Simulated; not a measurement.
## TiAu under changes of volume

One of the cells (16.869 Å³/atom); the others are scaled copies at fixed shape and fractional positions:

```
Au Ti
1.0
     4.61507    0.00000    0.00000
     0.00000    2.95519    0.00000
     0.00000    0.00000    4.94751
Au Ti
2 2
Direct
  0.75000 0.50000 0.67589
  0.25000 0.50000 0.32411
  0.75000 0.00000 0.17981
  0.25000 0.00000 0.82019
```

The cell is a database's computed one.

- Program: an electronic-structure code
- Functional: r2SCAN
- Potentials or basis: built-in PAW
- Cutoff: 500 eV (not typed: the program's choice for these potentials)
- k mesh: 6 × 9 × 6
- Occupations: fermi-dirac, width 0.05 eV
- Spin: no spin polarisation

| volume (Å³/atom) | energy over the lowest point (meV/atom) | pressure (GPa) | largest force (eV/Å) |
| --- | --- | --- | --- |
| 15.857 | ? | ? | ? |
| 16.194 | 4.96 | 4.2 | 0.307 |
| 16.532 | 0.00 | 0.7 | 0.337 |
| 16.869 | 2.08 | -2.5 | 0.361 |
| 17.206 | 10.41 | -5.3 | 0.381 |
| 17.544 | 24.30 | -7.7 | 0.396 |
| 17.881 | 43.12 | -9.9 | 0.408 |

Question: What does the run at 15.857 Å³/atom give?

Answer: Energy over the lowest point 17.84 meV/atom; pressure 8.2 GPa; largest force 0.272 eV/Å.

Worked out: A Birch-Murnaghan fit of order 3 (a polynomial in V^(-2/3)) to the other rows has its minimum at 16.59 Å³/atom with B0 = V·E''(V) = 160 GPa and B' = 4.8 at fixed shape and positions, which overstates the stiffness. It gives 17.80 meV/atom at 15.857 Å³/atom, against the run's 17.84, and -dE/dV = 8.1 GPa, against 8.2.

Energies are extrapolated to zero smearing.

Caveats: the PAW data sets come from PBE, with cores solved anew for the run's functional, which leaves a small shift of forces and pressure.

Time and hardware: 7 timed runs behind this (r2SCAN single point; inputs of 4 atoms) took 8.8 to 13 s of wall time each (median 10 s), on 2 threads of AMD EPYC 7R43 (Zen 3). Launch command: `dft run input.yaml --threads 2 --pin off --max-ram 5632MiB --backend cpu --events-out ev --progress --plain --runs-dir out`. The hosts were shared, and the program was a development build.
